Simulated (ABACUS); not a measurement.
**VClO under changes of volume**

One of the cells (16.445 Å³/atom); the others are scaled copies at fixed shape and fractional positions:

```
V Cl O
1.0
     3.30000    0.00000    0.00000
     0.00000    3.78000    0.00000
     0.00000    0.00000    7.91000
V Cl O
2 2 2
Cartesian
  1.6500 0.0000 7.0019
  0.0000 1.8900 0.9081
  0.0000 0.0000 5.3163
  1.6500 1.8900 2.5937
  0.0000 0.0000 0.3623
  1.6500 1.8900 7.5477
```

| Property | Result |
| --- | --- |
| Program | ABACUS 3.10.1 |
| Functional | PBEsol |
| Potentials or basis | PseudoDojo NC SR 0.4.1 PBEsol standard |
| Cutoff | 1143 eV |
| Density cutoff | 4572 eV |
| Basis | plane waves |
| k mesh | 8 × 7 × 4 |
| Occupations | fermi-dirac, width 0.05 eV |
| Spin | collinear spin, ferromagnetic start |
| Starting moments | [2.0, 2.0, 0.0, 0.0, 0.0, 0.0] μB |

```csv
volume (Å³/atom),energy over the lowest point (meV/atom),pressure (GPa),largest force (eV/Å)
15.458,7.46,4.6,0.335
15.787,1.02,1.8,0.231
16.116,0.00,-0.7,0.221
16.445,3.83,-2.9,0.305
16.774,12.01,-4.9,0.449
17.103,?,?,?
17.432,39.63,-8.3,0.756
```

What does the run at 17.103 Å³/atom give?

Energy over the lowest point 24.08 meV/atom; pressure -6.7 GPa; largest force 0.608 eV/Å.

Worked out: A Birch-Murnaghan fit of order 3 (a polynomial in V^(-2/3)) to the other rows has its minimum at 16.02 Å³/atom with B0 = V·E''(V) = 119 GPa and B' = 4.4 at fixed shape and positions, which overstates the stiffness. It gives 24.08 meV/atom at 17.103 Å³/atom, against the run's 24.08, and -dE/dV = -6.8 GPa, against -6.7.

Energies are extrapolated to zero smearing.

Time and hardware: 7 timed runs behind this (PBEsol equation of state; inputs of 6 atoms) took 2.1 to 2.5 min of wall time each (median 2.4 min), on 4 MPI ranks of Intel Xeon 6975P-C (Granite Rapids). Launch command: `OMP_NUM_THREADS=1 mpirun -np 4 abacus > log`. The hosts were shared with other jobs, which can slow a run.
